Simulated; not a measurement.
## HgS under changes of volume

One of the cells (21.736 Å³/atom); the others are scaled copies at fixed shape and fractional positions:

```xyz
2
Lattice="0.0000 2.7908 2.7908 2.7908 0.0000 2.7908 2.7908 2.7908 0.0000" Properties=species:S:1:pos:R:3 pbc="T T T"
Hg    0.0000    0.0000    0.0000
S     2.7908    2.7908    2.7908
```

Measurements of this composition are mostly on another form, of space group No. 152.

```yaml
Program: an electronic-structure code
Functional: PBEsol
Dispersion: D3(BJ)
Potentials_or_basis: all-electron LAPW, scalar-relativistic
Cutoff: 202 eV (chosen from the basis error)
Basis_error_allowed: 0.001 eV/atom
k_mesh: 8 × 8 × 8
Occupations: fermi-dirac, width 0.15 eV
Spin: collinear spin, random start
Starting_moments: "[-0.4, 0.0] μB"
```

```csv
volume (Å³/atom),energy over the lowest point (meV/atom),pressure (GPa)
20.431,0.00,-3.5
20.866,11.69,-4.9
21.301,?,?
21.736,45.64,-7.3
22.170,67.01,-8.2
22.605,90.78,-9.0
23.040,116.63,-9.7
```

**Question.** What does the run at 21.301 Å³/atom give?

**Answer.** Energy over the lowest point 27.06 meV/atom; pressure -6.2 GPa.

Worked out: A Birch-Murnaghan fit of order 3 (a polynomial in V^(-2/3)) to the other rows has no minimum within the range. It gives 27.06 meV/atom at 21.301 Å³/atom, against the run's 27.06, and -dE/dV = -6.3 GPa, against -6.2.

Energies are extrapolated to zero smearing.

Caveats: pairwise dispersion overbinds metals, which lowers pressure and volume; the starting moments weren't kept.

Cost: 7 timed runs behind this (PBEsol+D3(BJ) single point; inputs of 2 atoms) took 21 to 28 s of wall time each (median 26 s), on one thread of Intel Xeon Platinum 8375C (Ice Lake). Launch command: `dft run input.yaml --threads 1 --pin off --max-ram 3072MiB --backend cpu --events-out ev --progress --plain --runs-dir out`. The hosts were shared, so the times are rough. The program was a development build.
